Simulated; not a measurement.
**YN under changes of volume**

One of the cells (18.567 Å³/atom); the others are scaled copies at fixed shape and fractional positions:

```
Y N
1.0
     0.00000    2.64799    2.64799
     2.64799    0.00000    2.64799
     2.64799    2.64799    0.00000
Y N
1 1
Cartesian
  0.0000 0.0000 0.0000
  1.3240 1.3240 1.3240
```

The cell comes from a database or a generator and needn't be the stable form of this composition.

```yaml
Program: an electronic-structure code
Functional: LDA
Potentials_or_basis: all-electron LAPW, scalar-relativistic
Cutoff: 274 eV (chosen from the basis error)
Basis_error_allowed: 0.001 eV/atom
k_mesh: 9 × 9 × 9
Occupations: fermi-dirac, width 0.05 eV
Spin: no spin polarisation
```

```csv
volume (Å³/atom),energy over the lowest point (meV/atom),pressure (GPa),gap on the mesh (eV)
17.453,0.00,-0.2,2.17
17.825,?,?,?
18.196,12.31,-5.0,2.07
18.567,26.32,-7.1,2.02
18.939,44.88,-8.9,1.97
19.310,67.55,-10.6,1.92
19.681,93.92,-12.1,1.87
```

Q: What does the run at 17.825 Å³/atom give?

A: Energy over the lowest point 3.36 meV/atom; pressure -2.7 GPa; gap on the mesh 2.12 eV.

Worked out: A Birch-Murnaghan fit of order 3 (a polynomial in V^(-2/3)) to the other rows has its minimum at 17.43 Å³/atom, just outside them, with B0 = V·E''(V) = 126 GPa and B' = 3.8. It gives 3.37 meV/atom at 17.825 Å³/atom, against the run's 3.36, and -dE/dV = -2.7 GPa, against -2.7. A straight line through the other rows of the gap, of slope -2.5 eV per unit of ln V, gives 2.12 eV, against the run's 2.12.

Energies are extrapolated to zero smearing.

Caveats: an odd mesh through Γ misses points on the zone boundary, where band edges often lie. Spin-orbit coupling on Y is left out.

Run times: 7 timed runs behind this (LDA single point; inputs of 2 atoms) took 15 to 16 s of wall time each (median 15 s), on one thread of Arm Neoverse V1. Launch command: `dft run input.yaml --threads 1 --pin off --max-ram 3072MiB --backend cpu --events-out ev --progress --plain --runs-dir out`. The hosts were shared, and the program was a development build.
